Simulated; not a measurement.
The system is CsTiS2.

```
Cs Ti S
1.0
     1.86508    1.07680    7.96478
    -1.86508    1.07680    7.96478
     0.00000   -2.15360    7.96478
Cs Ti S
1 1 2
Direct
  0.83316 0.83316 0.83316
  0.00248 0.00248 0.00248
  0.39182 0.39182 0.39182
  0.61254 0.61254 0.61254
```

The cell comes from a database or a generator and needn't be the stable form of this composition.

Base run:

- Program: an electronic-structure code
- Functional: PBE
- Potentials or basis: built-in PAW
- Cutoff: 420 eV
- Density cutoff: 1680 eV
- k mesh: 8 × 8 × 8
- Occupations: fermi-dirac, width 0.05 eV
- Spin: no spin polarisation
- Hubbard terms: Ti d U = 6 eV

Its results: band gap on the k mesh none (metal or under the smearing width); pressure 3.3 GPa; largest force 0.081 eV/Å.

Question: The run is repeated on the same cell with these changes: hubbard terms from Ti d U = 6 eV to Ti d U = 4 eV. What comes out?

Answer: Band gap on the k mesh none (metal or under the smearing width); pressure 1.7 GPa; largest force 0.066 eV/Å.

Caveats: U without spin polarisation on a metal has little footing; the density of states is complete only up to the lowest level of the last band computed.

Not every run made on this cell is shown here.

Cost: of two timed runs behind this (inputs of 4 atoms), the shorter needed 20 s of wall time and the longer 21 s, on 2 threads of Intel Xeon Platinum 8488C (Sapphire Rapids). Launch command: `dft run input.yaml --threads 2 --pin off --max-ram 5632MiB --backend cpu --events-out ev --progress --plain --runs-dir out`. The hosts were shared, and the program was a development build.
